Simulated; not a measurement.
## EuZn2P2: the effect of starting spin order

EuZn2P2:

```
CELL_PARAMETERS angstrom
4.06419 0.00000 0.00000
-2.03209 3.51969 0.00000
0.00000 0.00000 6.91073
ATOMIC_POSITIONS crystal
Eu 0.00000 0.00000 0.00000
Zn 0.33333 0.66667 0.63406
Zn 0.66667 0.33333 0.36594
P 0.33333 0.66667 0.27023
P 0.66667 0.33333 0.72977
```

The cell is a database's computed one.

Alike in all runs:

```yaml
Program: an electronic-structure code
Task: single point
Functional: PBE
Potentials_or_basis: built-in PAW
Cutoff: "420 eV (not typed: the program's choice for these potentials)"
k_mesh: 8 × 8 × 4
Occupations: fermi-dirac, width 0.05 eV
```

One run gave: energy over the lowest run 1424.6 meV/atom; pressure -2.2 GPa; largest force 0.45 eV/Å; final net moment 0.00 μB; final largest site moment 0.00 μB. Which starting spin order did it use?
A. random
B. fm
C. spin off

C.

```csv
starting spin order,spin,starting moments,energy over the lowest run (meV/atom),pressure (GPa),largest force (eV/Å),final net moment (μB),final largest site moment (μB)
spin off,no spin polarisation,-,1424.6,-2.2,0.45,0.00,0.00
fm,"collinear spin, ferromagnetic start","[7.0, 0.0, 0.0, 0.0, 0.0] μB",0.0,0.5,0.20,7.00,6.73
random,"collinear spin, random start","[-7.07, 0.0, 0.0, 0.0, 0.0] μB",0.0,0.5,0.20,-7.00,6.73
```

Caveats: a cell with one magnetic atom can't hold antiferromagnetic order, which such compounds often take (some runs).

Cost: 3 timed runs behind this (PBE single point; inputs of 5 atoms) needed 2.6 to 4.4 s of wall time each, on 2 threads of AMD EPYC 9R45 (Zen 5). Launch command: `dft run input.yaml --threads 2 --pin off --max-ram 5632MiB --backend cpu --events-out ev --progress --plain --runs-dir out`. The hosts were shared, and the program was a development build.
